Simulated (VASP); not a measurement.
Runs of VASP 6.6.1 on NaMgF3. It takes space group Pm-3m (No. 221, cubic). The conventional cell has a = 3.951 Å, b = 3.951 Å, c = 3.951 Å, α = 90.00°, β = 90.00°, γ = 90.00°. Around Mg (site symmetry m-3m) lie 6 F at 1.98 Å. Na (site symmetry m-3m) has 12 F at 2.79 Å as nearest neighbours. F (site symmetry 4/mmm) has 2 Mg at 1.98 Å as nearest neighbours. The cell comes from a database or a generator and needn't be the stable form of this composition.

```tsv
task	level	potentials or basis	k mesh	cutoff (eV)	smearing	ladder	GW scheme	GW iterations	cutoff of the response function	frequency points	gap on the mesh (eV)	pressure (GPa)
band structure	TB-mBJ	VASP PAW PBE potentials, release 64 (Mg, Na_pv, F)	8 × 8 × 8	520	gaussian 0.02 eV	gaps	-	-	-	-	10.75	-
band structure	LDA	VASP PAW LDA potentials, release 64 (Mg, Na_pv, F)	8 × 8 × 8	520	gaussian 0.02 eV	gaps	-	-	-	-	5.61	-7.4
band structure	PBEsol	VASP PAW PBE potentials, release 64 (Mg, Na_pv, F)	8 × 8 × 8	520	gaussian 0.02 eV	gaps	-	-	-	-	5.82	-2.8
band structure	r2SCAN	VASP PAW PBE potentials, release 64 (Mg, Na_pv, F)	8 × 8 × 8	520	gaussian 0.02 eV	gaps	-	-	-	-	(a)	(b)
```

Alike in all rows: no spin polarisation; cell as given.

**Question.** Fill in the values left out.

**Answer.** (a) 6.84; (b) -4.3.

Caveats: the PAW data sets were made with another functional, which shifts forces and pressure a little (some runs).

Wall time of the runs with 5 atoms in the input: LDA band structure, 39 s; PBEsol band structure, 43 s; r2SCAN band structure, 2.8 min; TB-mBJ band structure, 3.2 min. They ran on 2 MPI ranks of Intel Xeon Platinum 8488C (Sapphire Rapids). Launch command: `mpirun -np 2 vasp_std > vasp.out`. The times give a sense of scale, and aren't a controlled comparison. The hosts were shared, so the times are rough.
